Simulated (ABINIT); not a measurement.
BaF2 (Frankdicksonite):

```
CELL_PARAMETERS angstrom
0.00000 3.10005 3.10005
3.10005 0.00000 3.10005
3.10005 3.10005 0.00000
ATOMIC_POSITIONS crystal
Ba 0.00000 0.00000 0.00000
F 0.75000 0.75000 0.75000
F 0.25000 0.25000 0.25000
```

Base run:

```yaml
Program: ABINIT 10.8.3 (patched build)
Functional: HCTH407
Potentials_or_basis: JTH PAW PBE v2.0
Cutoff: 626 eV
k_mesh: 8 × 8 × 8
Occupations: fermi-dirac, width 0.05 eV
Spin: no spin polarisation
```

Its results: band gap on the k mesh 7.32 eV, indirect (least direct gap 7.38 eV); pressure 5.3 GPa.

Problem. After a change of settings the same cell gave: band gap on the k mesh 6.86 eV, indirect (least direct gap 6.95 eV); pressure 1.1 GPa. Which change was it?
A. functional from HCTH407 to BLYP
B. functional from HCTH407 to PBE; k mesh from 8 × 8 × 8 to 10 × 10 × 10
C. functional from HCTH407 to PBE; k mesh from 8 × 8 × 8 to 6 × 6 × 6
D. functional from HCTH407 to PBE; potentials or basis from JTH PAW PBE v2.0 to SG15 NC PBE v1.2; cutoff from 626 eV to 1143 eV

Solution. D.

Caveats: spin-orbit coupling is left out, which moves the levels of the heavy elements; this set's barium file shifts pressures by 1.5 GPa and gaps by 0.1 eV against other sets (some runs); the PAW data sets were made with another functional, which shifts forces and pressure a little (some runs).

Run times: 9 timed runs behind this (inputs of 3 atoms) took 7.4 s to 13 min of wall time each (median 74 s), on one thread of Arm Neoverse V2. Among them: PBE single point (3 runs), 7.4 to 50 s each; BLYP band structure, 74 s; HCTH407 band structure, 87 s; PBE band structure (3 runs), 5.1 to 13 min each. Launch command: `abinit run.abi > log 2>&1`. This isn't a like-for-like benchmark. The hosts were shared, so the times are rough.
